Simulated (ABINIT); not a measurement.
The system is HgTe.

```
CELL_PARAMETERS angstrom
-3.04560 3.04560 1.55941
3.04560 -3.04560 1.55941
3.04560 3.04560 -1.55941
ATOMIC_POSITIONS crystal
Hg 0.75000 0.25000 0.50000
Te 0.00000 0.00000 0.00000
```

Measurements of this composition are mostly on another form, of space group No. 216.

* Program: ABINIT 10.8.3 (patched build)
* Task: single point
* Functional: PBE
* Potentials or basis: JTH PAW PBE v2.0
* Cutoff: 517 eV
* k mesh: 10 × 10 × 10
* Occupations: fermi-dirac, width 0.05 eV
* Spin: no spin polarisation

On this cell: pressure 0.0 GPa; largest force under 0.003 eV/Å; band gap on the k mesh none (metal or under the smearing width).

The same run follows on a disturbed copy (atoms moved at random, drawn with an rms of 0.05 Å):

```
Hg Te
1.0
    -3.04560    3.04560    1.55941
     3.04560   -3.04560    1.55941
     3.04560    3.04560   -1.55941
Hg Te
1 1
Direct
  0.75864 0.25433 0.50430
  0.99505 0.99696 0.99825
```

Q: What does the disturbed cell give?

A: The energy (extrapolated to zero smearing) moves by +0.5 meV/atom; pressure 0.0 GPa; largest force 0.051 eV/Å; band gap on the k mesh none (metal or under the smearing width).

Forces on the atoms (eV/Å):
```
Hg   0.001 -0.051 -0.003
Te  -0.001  0.051  0.003
```

Stress tensor (GPa, compression positive):
```
-1.60  0.00  0.00
 0.00 -1.49 -0.02
 0.00 -0.02  3.03
```

Run times: of two timed runs behind this (PBE single point; inputs of 2 atoms), the shorter took 1.8 min of wall time and the longer 9.1 min, on one thread of Arm Neoverse V2. Launch command: `abinit run.abi > log 2>&1`. The hosts were shared, so the times are rough.
